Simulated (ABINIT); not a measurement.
The system is SnSeS.

```
Sn Se S
1.0
     3.76020    0.00000    0.00000
    -1.88010    3.25643    0.00000
     0.00000    0.00000    6.36403
Sn Se S
1 1 1
Direct
  0.33333 0.66667 0.00765
  0.00000 0.00000 0.75771
  0.66667 0.33333 0.23464
```

The cell comes from a database or a generator and needn't be the stable form of this composition.

| Property | Result |
| --- | --- |
| Program | ABINIT 10.8.3 (patched build) |
| Task | relaxation of cell and atoms |
| Functional | LDA |
| Potentials or basis | JTH PAW LDA v2.0 |
| Cutoff | 599 eV |
| k mesh | 8 × 8 × 4 |
| Occupations | fermi-dirac, width 0.05 eV |
| Spin | no spin polarisation |

At the start: pressure -2.3 GPa; volume 25.98 Å³/atom.

Q: How do energy, volume and symmetry change on relaxing?

A: Over 19 steps the energy falls by 19.6 meV/atom and the volume is 23.11 Å³/atom (-11.0 %); space group P3m1 (No. 156, to 0.05 Å).

Step by step:
```tsv
step	energy change (eV)	largest force (eV/Å)	pressure (GPa)	volume (Å³)
1	0.0000	0.0746	-2.32	77.93
2	-0.0074	0.0119	-1.85	77.38
3	-0.0290	0.1147	0.08	74.04
4	-0.0246	0.5320	-0.07	73.23
5	-0.0302	0.0573	0.02	73.80
6	-0.0307	0.0334	-0.04	73.74
7	-0.0337	0.0667	-0.27	73.21
8	-0.0395	0.2544	-0.38	71.70
9	-0.0441	0.2493	-0.20	70.91
10	-0.0519	0.2438	0.75	67.44
11	-0.0223	0.8400	-1.08	68.80
12	-0.0568	0.2098	0.46	68.84
13	-0.0576	0.1550	0.45	68.86
14	-0.0586	0.0672	0.18	69.07
15	-0.0588	0.0348	0.02	69.24
16	-0.0589	0.0175	-0.06	69.32
17	-0.0589	0.0065	-0.06	69.38
18	-0.0589	0.0035	0.07	69.18
19	-0.0589	0.0011	-0.03	69.33
```

Final structure:
```
CELL_PARAMETERS angstrom
3.71700 0.00000 0.00000
-1.85850 3.21902 0.00000
0.00000 0.00000 5.79453
ATOMIC_POSITIONS crystal
Sn 0.33333 0.66667 0.00802
Se 0.00000 0.00000 0.73337
S 0.66667 0.33333 0.25861
```

Time and hardware: a run of the LDA cell relaxation behind this (3 atoms in its input) took 18 min on one thread of Intel Xeon Platinum 8488C (Sapphire Rapids). The command was `abinit run.abi > log 2>&1`. The host was shared with other jobs.
